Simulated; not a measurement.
The system is CsGeBr3.

```
Cs Br Ge
1.0
     3.96928    2.29167    3.33497
    -3.96928    2.29167    3.33497
     0.00000   -4.58333    3.33497
Cs Br Ge
1 3 1
Direct
  0.00130 0.00130 0.00130
  0.50547 0.02867 0.50547
  0.50547 0.50547 0.02867
  0.02867 0.50547 0.50547
  0.47708 0.47708 0.47708
```

The cell comes from a database or a generator and needn't be the stable form of this composition.

* Program: an electronic-structure code
* Task: relaxation of cell and atoms
* Functional: PBEsol
* Dispersion: D3(BJ)
* Potentials or basis: built-in PAW
* Cutoff: 420 eV (not typed: the program's choice for these potentials)
* k mesh: 5 × 5 × 5
* Occupations: fermi-dirac, width 0.05 eV
* Spin: no spin polarisation

At the start: volume 36.40 Å³/atom.

Task: Where does the relaxation end?

Result: It ends after 7 steps and the volume is 31.26 Å³/atom (-14.1 %); space group Pm-3m (No. 221, to 0.05 Å).

The path:
```csv
step,energy change (eV),largest force (eV/Å),volume (Å³)
1,0.0000,0.1414,182.01
2,-0.1095,0.2344,170.67
3,-0.1298,0.3463,151.57
4,-0.2007,0.0012,156.96
5,-0.2013,0.0007,156.53
6,-0.2014,0.0003,156.28
7,-0.1991,0.0003,156.28
```

Final structure:
```
CELL_PARAMETERS angstrom
3.80863 2.19891 3.11006
-3.80863 2.19891 3.11006
0.00000 -4.39782 3.11006
ATOMIC_POSITIONS crystal
Cs 0.00359 0.00359 0.00359
Br 0.50361 0.00364 0.50361
Br 0.50361 0.50361 0.00364
Br 0.00364 0.50361 0.50361
Ge 0.50355 0.50355 0.50355
```

Caveat: the plane-wave basis is chosen anew once the cell has moved, so the energies of steps on either side of that aren't comparable; the PAW data sets come from PBE, with cores solved anew for the run's functional, which leaves a small shift of forces and pressure.

A run of the PBEsol+D3(BJ) cell relaxation behind this (5 atoms in its input) took 11 s (wall time) on 2 threads of AMD EPYC 9R45 (Zen 5), with a peak memory of 0.5 GiB. The command was `dft run input.yaml --threads 2 --pin off --max-ram 5632MiB --backend cpu --events-out ev --progress --plain --runs-dir out`. The host was shared, and the program was a development build.
